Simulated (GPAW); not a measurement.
# GaSb (F-43m) in GPAW: notebook, part 2 of 2

GPAW 26.7.0. Earlier steps stand in the parts before.

## Step 3: Single point, PBE (cell strained at random at fixed volume)

Input file run.py:

```python
from ase.dft.bandgap import bandgap
from ase.io import read, write
from ase.units import GPa
from gpaw import GPAW, PW

atoms = read('GaSb.cif')

calc = GPAW(mode=PW(500),
            xc='PBE',
            kpts={'size': (7, 6, 6), 'gamma': True},
            occupations={'name': 'fermi-dirac', 'width': 0.01},
            nbands=18,
            convergence={'density': 1e-05, 'energy': 1e-05},
            maxiter=150,
            txt='gpaw.txt')
atoms.calc = calc
energy = atoms.get_potential_energy()
forces = atoms.get_forces()
stress = atoms.get_stress()
calc.write('gs.gpw')
write('result.traj', atoms)
print(f'Energy: {energy:.6f} eV')
print('Forces (eV/A):')
print(forces.round(4))
print('Stress (GPa):', (stress / GPa).round(3))
print('Fermi level:', round(calc.get_fermi_level(), 4), 'eV')
print(f'Gap: {bandgap(calc)[0]:.4f} eV, direct: {bandgap(calc, direct=True)[0]:.4f} eV')
```

Input file GaSb.cif:

```cif
data_GaSb
_cell_length_a 4.21867750
_cell_length_b 4.29054774
_cell_length_c 4.35116725
_cell_angle_alpha 91.84702175
_cell_angle_beta 117.99722174
_cell_angle_gamma 119.03313567
_space_group_name_H-M_alt 'P1'
_space_group_name_Hall 'P 1'
_space_group_IT_number 1
loop_
_space_group_symop_operation_xyz
'x,y,z'
loop_
_atom_site_label
_atom_site_type_symbol
_atom_site_symmetry_multiplicity
_atom_site_Wyckoff_symbol
_atom_site_fract_x
_atom_site_fract_y
_atom_site_fract_z
_atom_site_occupancy
Sb1 Sb 1 a 0.5000000000 0.2500000000 0.7500000000 1
Ga1 Ga 1 a 0.0000000000 0.0000000000 0.0000000000 1
```

Potentials or basis: GPAW PAW data sets (gpaw-data 1.2.1), pw.

Started as:

```bash
$ OMP_NUM_THREADS=1 python run.py
```

gpaw.txt:

```text
__  _  _
 | _ |_)|_||  |
 |__||  | ||/\| - 26.7.0

Input parameters:
  mode=PW(ecut=500.0),
  convergence={'density': 1e-05, 'energy': 1e-05},
  kpts=MonkhorstPack(size=(7, 6, 6), gamma=True),
  maxiter=150,
  nbands=18,
  occupations=Occupations(name='fermi-dirac', width=0.01),
  xc=XC(name='PBE')

Diagonalizing LCAO Hamiltonian
Converting LCAO to pw mode

       Sb

       Ga

Atoms  # Å, Bohr magnetons
|   | symbol |        x |         y |        z |    initial magnetic moments |
|---|--------|----------|-----------|----------|-----------------------------|
| 0 |     Sb | 0.056849 | -0.032767 | 2.713068 | ( 0.0000,  0.0000,  0.0000) |
| 1 |     Ga | 0.000000 |  0.000000 | 0.000000 | ( 0.0000,  0.0000,  0.0000) |

Unit cell  # Å
| periodic |         x |         y |        z |  lengths |     angles |
|----------|-----------|-----------|----------|----------|------------|
|      yes |  4.218678 |  0.000000 | 0.000000 | 4.218678 |  91.847022 |
|      yes | -2.082269 |  3.751394 | 0.000000 | 4.290548 | 117.997222 |
|      yes | -2.042563 | -1.294154 | 3.617424 | 4.351167 | 119.033136 |

Number of symmetries: 1
Symmetry operations  # r_c * U_cc + t_c -> r_c
|   | kind |            matrix            |
|---|------|------------------------------|
| 0 |  E   |  1, 0, 0,  0, 1, 0,  0, 0, 1 |

BZ-sampling:
  Number of BZ points: 252
  Number of IBZ points: 128

  Monkhorst-Pack size: [7, 6, 6]
  Monkhorst-Pack shift: [0.0, 0.08333333333333333, 0.08333333333333333]

K-points  # in reciprocal-cell coordinates
|     |                                coordinates |     weight |
|-----|--------------------------------------------|------------|
|   0 | (  0.00000000,   0.00000000,   0.00000000) | 0.00396825 |
|   1 | (  0.00000000,   0.00000000,   0.16666667) | 0.00793651 |
|   2 | (  0.00000000,   0.00000000,   0.33333333) | 0.00793651 |
|   3 | (  0.00000000,   0.00000000,   0.50000000) | 0.00396825 |
|   4 | (  0.00000000,   0.16666667,  -0.33333333) | 0.00793651 |
|   5 | (  0.00000000,   0.16666667,  -0.16666667) | 0.00793651 |
|   6 | (  0.00000000,   0.16666667,   0.00000000) | 0.00793651 |
|   7 | (  0.00000000,   0.16666667,   0.16666667) | 0.00793651 |
|   8 | (  0.00000000,   0.16666667,   0.33333333) | 0.00793651 |
|   9 | (  0.00000000,   0.16666667,   0.50000000) | 0.00793651 |
| ... |                                            |            |
| 127 | (  0.42857143,   0.50000000,   0.50000000) | 0.00793651 |

Plane wave coefficients: 1472
Cutoff: 500.0 eV

Spin-components: 1 (collinear spins)
Bands:           18
Projectors:      11
Spin-degeneracy: 2
Datatype:        complex128

Density:
  Valence electrons: 18.0
  Components: 1
  Grid points: [24 24 24]
  Charge: 0.0  # |e|

Potential:
  Grid points: [24 24 24]

species:
  Sb:
    name:    Antimony
    Z:       51.0
    valence: 15
    core:    36
    charge:  0.0  # [|e|]
    compensation charges:
      type: gauss
      rc: 0.36  # [Å]
      lmax: 2
    cutoffs:
      filter: 2.23  # [Å]
      core: 2.23  # [Å]
    projectors
    | kind |    occ | energy [eV] | rcut [Å] |
    |------|--------|-------------|----------|
    |   5s |  2.000 |     -12.815 |    1.154 |
    |   5p |  3.000 |      -4.830 |    1.233 |
    |   4d | 10.000 |     -33.514 |    1.196 |
    |    s |        |      14.396 |    1.154 |
    |    p |        |      22.381 |    1.233 |
    |    d |        |      -6.303 |    1.196 |

    Using partial waves for Sb as LCAO basis

  Ga:
    name:    Gallium
    Z:       31.0
    valence: 3
    core:    28
    charge:  0.0  # [|e|]
    compensation charges:
      type: gauss
      rc: 0.37  # [Å]
      lmax: 2
    cutoffs:
      filter: 2.06  # [Å]
      core: 4.17  # [Å]
    projectors
    | kind |    occ | energy [eV] | rcut [Å] |
    |------|--------|-------------|----------|
    |   4s |  2.000 |      -8.945 |    1.164 |
    |   4p |  1.000 |      -2.580 |    1.164 |
    |    s |        |      18.266 |    1.164 |
    |    p |        |      24.631 |    1.164 |
    |    d |        |       0.000 |    1.164 |

    Using partial waves for Ga as LCAO basis

Reference energy: -229166.229777  # eV

eigensolver:
  PPCG
  Converge bands: occupied
  niter=2

density mixing:
  MSR1-Mixer
  Pratt-step length: 0.05
  Maximum mixing coefficient: 0.75
  Old densities: 10
  SVD Regularization: 0.005
  Good broyden scale: 1.0
  Trust region scale: 1.0
  Backstep threshold: 4.0
  History deletion threshold: 6.0
  Fourier metric: weight=20.0, sigma=0.015

occupation numbers:
  Fermi-Dirac:
    width: 0.0100  # eV

poisson solver:
  ecut: 4000.0  # eV

xc functional:
  name: PBE with 2 nearest neighbor stencil

convergence criteria:
- Maximum integral of absolute [dens]ity change: 1e-05 electrons / valence electron
- Maximum [total energy] change in last 3 cyles: 1e-05 eV / valence electron
- Maximum integral of absolute [eigenst]ate change: 4e-08 eV^2 / valence electron
maximum number of iterations: 150

SCF iterations
|iter     | |      energy | eigst |  dens |
|---------|-|-------------|-------|-------|
|iter:   1| |   -7.616374 | +0.13 |       |
|iter:   2| |   -7.618993 | -2.08 | -1.29 |
|iter:   3| |   -7.600525 | -2.50 | -1.31 |
|iter:   4| |   -7.602518 | -3.21 | -1.86 |
|iter:   5| |   -7.602902 | -4.25 | -2.58 |
|iter:   6| |   -7.603027 | -4.97 | -2.97 |
|iter:   7| |   -7.603028c| -6.24 | -4.10 |
|iter:   8| |   -7.603028c| -7.50c| -4.58 |
|iter:   9| |   -7.603028c| -7.96c| -5.13c|

Converged in 9 steps
Energy contributions relative to reference atoms: (reference = -229166.229777)

Energy contributions:
  Kinetic:          12.868734
  Coulomb:         -11.298242
  Zero:              0.197404
  External:          0.000000
  Xc:               -9.370914
  Entropy:          -0.000020
  Spinorbit:         0.000000
  ----------------------------
  Free energy:      -7.603038
  Extrapolated:     -7.603028

dipole moment: (-0.126926, -10.051586, -6.680347)  # |e|*Ang

Fermi level: 5.002
Eigenvalues  # (at kpt = [0.000, 0.000, 0.000])
| band index |      eig [eV] | occ [0-2] |
|------------|---------------|-----------|
|          0 |       -23.865 |     2.000 |
|          1 |       -23.865 |     2.000 |
|          2 |       -23.864 |     2.000 |
|          3 |       -23.848 |     2.000 |
|          4 |       -23.847 |     2.000 |
|          5 |        -6.565 |     2.000 |
[... 10 lines left out ...]
|         16 |        14.122 |     0.000 |
|         17 |        14.373 |     0.000 |

Gap: 0.071 eV
Transition (v -> c):
  (s=0, k=0, n=8, [0.00, 0.00, 0.00]) -> (s=0, k=0, n=9, [0.00, 0.00, 0.00])
No difference between direct/indirect transitions

Forces  # eV/Ang
|        x |        y |        z |
|----------|----------|----------|
|  0.06076 |  0.13031 | -0.28006 |  # Sb   0
| -0.06076 | -0.13032 |  0.28007 |  # Ga   1

Stress tensor  # eV/Ang^3
|         x |         y |        z |
|-----------|-----------|----------|
| -0.028501 |  0.000111 | 0.003888 |
|  0.000111 | -0.015809 | 0.000747 |
|  0.003888 |  0.000747 | 0.002528 |

# Writing to gs.gpw (mode='')
```

stdout:

```text
Energy: -7.603028 eV
Forces (eV/A):
[[ 0.0608  0.1303 -0.2801]
 [-0.0608 -0.1303  0.2801]]
Stress (GPa): [-4.566 -2.533  0.405  0.12   0.623  0.018]
Fermi level: 5.0024 eV
Gap: 0.0710 eV, direct: 0.0710 eV
```

Wall time 66 s (1 thread of Arm Neoverse V1, shared host); peak memory 0.23 GiB.

Results:

* Free energy: -7.6030 eV
* Pressure: 2.2 GPa
* Largest force: 0.315 eV/Å
* Band gap on the k mesh: 0.07 eV, direct

Forces on the atoms (eV/Å):
```
Sb   0.061  0.130 -0.280
Ga  -0.061 -0.130  0.280
```

Stress tensor (GPa, compression positive):
```
 4.57 -0.02 -0.62
-0.02  2.53 -0.12
-0.62 -0.12 -0.41
```

Levels at points of the mesh, in eV from the valence-band top:
```
           k point  band 5  band 6  band 7  band 8  band 9  band 10  band 11  band 12  band 13  band 14
(0.00, 0.00, 0.00)  -28.81  -11.53   -0.26   -0.11    0.00     0.07     2.47     2.84     2.97     5.79
(0.00, 0.00, 0.50)  -28.81  -10.13   -6.33   -1.19   -0.97     0.59     3.70     3.94     6.58     9.13
(0.00, 0.50, 0.00)  -28.81   -9.96   -6.42   -1.33   -1.13     0.32     3.49     3.99     6.46     9.14
(0.00, 0.50, 0.50)  -28.81   -9.21   -6.91   -2.70   -2.39     0.88     1.37     8.56     8.61    10.00
```

Caveat: the cutoff is short for stress and forces, so pressures can be off by a GPa or more; spin-orbit coupling is left out, which moves the levels of the heavy elements; an odd mesh through Γ misses points on the zone boundary, where band edges often lie.

## Step 4: Single point, PBE

Input file POSCAR:

```
GaSb
1.0
    0.0000000000      3.0590000000      3.0590000000
    3.0590000000      0.0000000000      3.0590000000
    3.0590000000      3.0590000000      0.0000000000
Sb Ga
1 1
Direct
    0.7500000000      0.7500000000      0.7500000000
    0.0000000000      0.0000000000      0.0000000000
```

Started as:

```bash
$ OMP_NUM_THREADS=1 gpaw run POSCAR -p 'mode=PW(600),xc=PBE,kpts={size:(8,8,8),gamma:True},occupations={name:fermi-dirac,width:0.05},nbands=18,convergence={density:1e-05,energy:1e-05},maxiter=150,txt=gpaw.txt' --properties efs -w gs.gpw
```

Run time: 16 s. Hardware: 1 thread of Arm Neoverse V1, shared host; peak memory 0.17 GiB.

The run converged. Its results:

| Property | Result |
| --- | --- |
| Free energy | -7.6466 eV |
| Pressure | 2.3 GPa |
| Band gap on the k mesh | 0.09 eV, direct |

Levels at points of the mesh, in eV from the valence-band top:
| k point | band 7 | band 8 | band 9 | band 10 | band 11 | band 12 |
| --- | --- | --- | --- | --- | --- | --- |
| (0.00, 0.00, 0.00) | 0.00 | 0.00 | 0.00 | 0.09 | 2.82 | 2.82 |
| (0.50, 0.50, 0.00) | -6.76 | -2.56 | -2.56 | 0.94 | 1.28 | 8.75 |
| (0.50, 0.50, 0.50) | -6.33 | -1.15 | -1.15 | 0.44 | 3.79 | 3.79 |

Caveat: spin-orbit coupling is left out, which moves the levels of the heavy elements.

## Step 5: Overview

```csv
level,potentials or basis,cell,k mesh,cutoff (eV),smearing,gap on the mesh (eV),pressure (GPa),largest force (eV/Å)
LDA,"the program's PAW data sets (release 1.2.1) made for this functional, pw","atoms moved at random, drawn with an rms of 0.02 Å",6 × 6 × 6,500,fermi-dirac 0.01 eV,0.03,-2.0,0.15
PBE,"GPAW PAW data sets (gpaw-data 1.2.1), pw",cell strained at random at fixed volume,7 × 6 × 6,500,fermi-dirac 0.01 eV,0.07,2.2,0.31
PBE,"GPAW PAW data sets (gpaw-data 1.2.1), pw",as given,8 × 8 × 8,600,fermi-dirac 0.05 eV,0.09,2.3,-
```

Alike in all rows: task single point; no spin polarisation.

Caveats: spin-orbit coupling is left out, which moves the levels of the heavy elements; the cutoff is short for stress and forces, so pressures can be off by a GPa or more (some runs); an odd mesh through Γ misses points on the zone boundary, where band edges often lie (some runs).

Absolute energies hang on the potentials; compare differences alone.

## Step 6: Against experiment

Step 4. Measured gap of GaSb: 0.811 eV (direct; 4.2 K; a printed reference work, data compilation). This calculation gives 0.09 eV (-0.72 eV). Spin-orbit coupling on Ga, Sb is left out. The value is that of PBE on a finite k mesh, which can miss the band edges, without temperature or zero-point motion. Semilocal functionals fall short of measured gaps as a rule.
